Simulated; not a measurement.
# BaAlSiH: gap on mesh against displacement

All results are calculated. One atom of a crystal moved along a line, all else fixed, by plane-wave density functional theory with PAW datasets, the gap read on the k mesh, zero where bands cross the Fermi level.

The cell before atoms are moved (space group P3m1, No. 156):
```
CELL_PARAMETERS angstrom
4.33420 0.00000 0.00000
-2.16710 3.75360 0.00000
0.00000 0.00000 5.26260
ATOMIC_POSITIONS crystal
Ba 0.00000 0.00000 0.00040
Al 0.66670 0.33330 0.46520
Si 0.33330 0.66670 0.54230
H 0.66670 0.33330 0.13490
```

Settings of every row: functional PBE; dispersion none; spin none; wave cutoff 420 eV; k mesh 9x9x6; occupations gaussian; smearing width 0.05 eV; k shift 0x0x0; start as given; moved atom 1; direction -0.62366, -0.36007, -0.69383 Cartesian unit vector.

Limits: odd k mesh can miss points on the zone edge; reference crystal is not relaxed; semilocal functionals tend to give too small a gap; no spin-orbit coupling, which shifts gaps with heavier elements (BaAlSiH); the cell comes from a prototype or a list of computed structures and needn't be the stable phase.

| row | displacement (Å) | gap on mesh (eV) |
| --- | --- | --- |
| 1 | -0.1 | 0.871 |
| 2 | -0.08 | 0.857 |
| 3 | -0.06 | 0.833 |
| 4 | -0.04 | 0.806 |
| 5 | -0.02 | 0.78 |
| 6 | 0 | ? |
| 7 | 0.04 | 0.684 |
| 8 | 0.06 | 0.65 |
| 9 | 0.08 | 0.617 |
| 10 | 0.1 | 0.586 |

Question: what gap on mesh should row 6 give?

Worked fit of gap on mesh. Take t = displacement, in Å. The shown rows have t = -0.1, -0.08, -0.06, -0.04, -0.02, 0.04, 0.06, 0.08, 0.1. Least squares give gap on mesh = 0.7494 − 1.472 × t − 2.07 × t² eV; a straight line predicts inner rows, each left out in turn, worse (root mean square 0.0068 against 0.0035 eV). The rows lie off it by -0.005, 0.003, 0.003, 0.001, 0.002, -0.003, -0.004, -0.001, 0.005 (root mean square 0.0033 eV). The withheld row has t = 0, so the fit gives 0.7494 − 1.472 × (0) − 2.07 × (0)² = 0.749 eV.

The calculation gave 0.754 eV. The fit lies 0.005 eV (1.8 % of the column's range) below it; its largest miss of a shown row is 0.005 eV.
